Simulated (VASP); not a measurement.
# AlP: single point with PBE

**What was measured.**

A printed reference work, data compilation reports, for a bulk crystal of AlP at 4.2 K: band gap 2.505 eV (indirect).

AlP:

```
CELL_PARAMETERS angstrom
0.00000 2.74355 2.74355
2.74355 0.00000 2.74355
2.74355 2.74355 0.00000
ATOMIC_POSITIONS crystal
P 0.75000 0.75000 0.75000
Al 0.00000 0.00000 0.00000
```

```yaml
Program: VASP 6.6.1
Task: single point
Functional: PBE
Potentials_or_basis: VASP PAW PBE potentials, release 64 (P, Al)
Cutoff: 500 eV
k_mesh: 8 × 8 × 8
Occupations: fermi-dirac, width 0.05 eV
Spin: no spin polarisation
Dipole_correction: no
Further_INCAR_settings: ALGO = Normal; EDIFF = 1e-06; NBANDS = 11
```

```json
{"Pressure": "0.9 GPa", "Band gap on the k mesh": "1.61 eV, indirect (least direct gap 3.18 eV)"}
```

Levels at points of the mesh, in eV from the valence-band top:
```
           k point  band 2  band 3  band 4  band 5  band 6  band 7
(0.00, 0.00, 0.00)    0.00    0.00    0.00    3.18    4.54    4.54
(0.50, 0.00, 0.00)   -5.46   -0.75   -0.75    2.76    4.82    4.82
(0.50, 0.50, 0.00)   -5.26   -2.07   -2.07    1.61    2.47   10.94
```

Run time: 9.1 s on 1 thread of Intel(R) Xeon(R) Platinum 8375C CPU @ 2.90GHz (Ice Lake), with other jobs on the host, peak memory 0.15 GiB.

A measured gap of AlP is 2.505 eV (indirect; 4.2 K; a printed reference work, data compilation); the calculated 1.61 eV misses it by -0.90 eV. The value is that of PBE on a finite k mesh, which can miss the band edges, without temperature or zero-point motion. Semilocal functionals fall short of measured gaps as a rule.
